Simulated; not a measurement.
Space group Fm-3m (No. 225). a = 5.904 Å, b = 5.904 Å, c = 5.904 Å, α = 90.00°, β = 90.00°, γ = 90.00°
| atom | site | symmetry | x | y | z |
| --- | --- | --- | --- | --- | --- |
| Te | 4b | m-3m | 0.5000 | 0.0000 | 0.0000 |
| As | 4a | m-3m | 0.0000 | 0.0000 | 0.0000 |

Equation of state of this TeAs structure (not necessarily the ground state), with shape and atoms relaxed at each volume where symmetry leaves them free. It has no gap at any of these volumes. The calculation used an electronic-structure code, DFT r2SCAN, scalar-relativistic, plane waves, PAW.

Cutoff 500 eV; k points 12×12×12 on the computed 2-atom cell (Γ-centred); Gaussian smearing, width 0.10 eV; no spin polarisation.

```tsv
V (Å³/atom)	E − E(largest V) (meV/atom)	P (GPa)
24.186	3.89	4.83
24.958	-13.01	2.21
25.729	-18.13	-0.03
26.501	-13.26	-1.91
27.273	0.00	-3.50
```

**Question.** Fit a third-order Birch–Murnaghan equation to E(V).

**Answer.** V0 = 25.72 Å³/atom, B0 = 69 GPa, B0' = 4.7.

Spin-orbit coupling is left out, which matters for the bands of heavy elements.

Cost: 5 runs of about 1.5 core-minutes in all, on Arm Neoverse V1 (shared hosts).